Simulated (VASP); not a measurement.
**Sr3SnO: relaxation of cell and atoms with PBEsol+D3(BJ)**

Sr3SnO:

```
CELL_PARAMETERS angstrom
5.12000 0.00000 0.00000
0.00000 5.12000 0.00000
0.00000 0.00000 5.12000
ATOMIC_POSITIONS crystal
Sn 0.00000 0.00000 0.00000
Sr 0.50000 0.50000 0.00000
Sr 0.50000 0.00000 0.50000
Sr 0.00000 0.50000 0.50000
O 0.50000 0.50000 0.50000
```

- Program: VASP 6.6.1
- Task: relaxation of cell and atoms
- Functional: PBEsol
- Dispersion: D3(BJ)
- Potentials or basis: VASP PAW PBE potentials, release 64 (Sn_d, Sr_sv, O)
- Cutoff: 600 eV
- k mesh: 5 × 5 × 5
- Occupations: fermi-dirac, width 0.05 eV
- Spin: no spin polarisation
- Further INCAR settings: ALGO = Normal; EDIFF = 1e-06; IBRION = 2; EDIFFG = -0.02; NSW = 60; ISIF = 3

```
Relaxed volume                         : 25.44 Å³/atom
Relaxed cell                           : a = 5.029 Å, b = 5.029 Å, c = 5.029 Å, α = 90.00°, β = 90.00°, γ = 90.00°
Space group after relaxing (to 0.05 Å) : Pm-3m (No. 221)
Energy gained by relaxing              : 11.9 meV/atom
Ionic steps                            : 3
Pressure after relaxing                : 0.0 GPa
Band gap on the k mesh                 : none (metal or under the smearing width)
Dispersion energy per atom             : -0.335 eV
```

Step by step:
| step | energy change (eV) | largest force (eV/Å) | pressure (GPa) | volume (Å³) |
| --- | --- | --- | --- | --- |
| 1 | 0.0000 | 0.0000 | -2.58 | 134.22 |
| 2 | -0.0575 | 0.0000 | 0.52 | 126.00 |
| 3 | -0.0594 | 0.0000 | 0.00 | 127.18 |

Final structure:
```
CELL_PARAMETERS angstrom
5.02895 0.00000 0.00000
0.00000 5.02895 0.00000
0.00000 0.00000 5.02895
ATOMIC_POSITIONS crystal
Sn 0.00000 0.00000 0.00000
Sr 0.50000 0.50000 0.00000
Sr 0.50000 0.00000 0.50000
Sr 0.00000 0.50000 0.50000
O 0.50000 0.50000 0.50000
```

Levels at points of the mesh, in eV from the Fermi level:
```tsv
k point	band 21	band 22	band 23	band 24	band 25	band 26	band 27	band 28	band 29	band 30
(0.00, 0.00, 0.00)	-3.56	-3.56	-0.26	-0.26	0.14	0.14	0.14	0.46	0.46	0.46
```

Wall time 62 s on 1 thread of Intel(R) Xeon(R) 6975P-C (Granite Rapids), on a shared host, peak memory 0.3 GiB.

Caveat: the PAW data sets were made with another functional, which shifts forces and pressure a little; pairwise dispersion overbinds metals, which lowers pressure and volume.
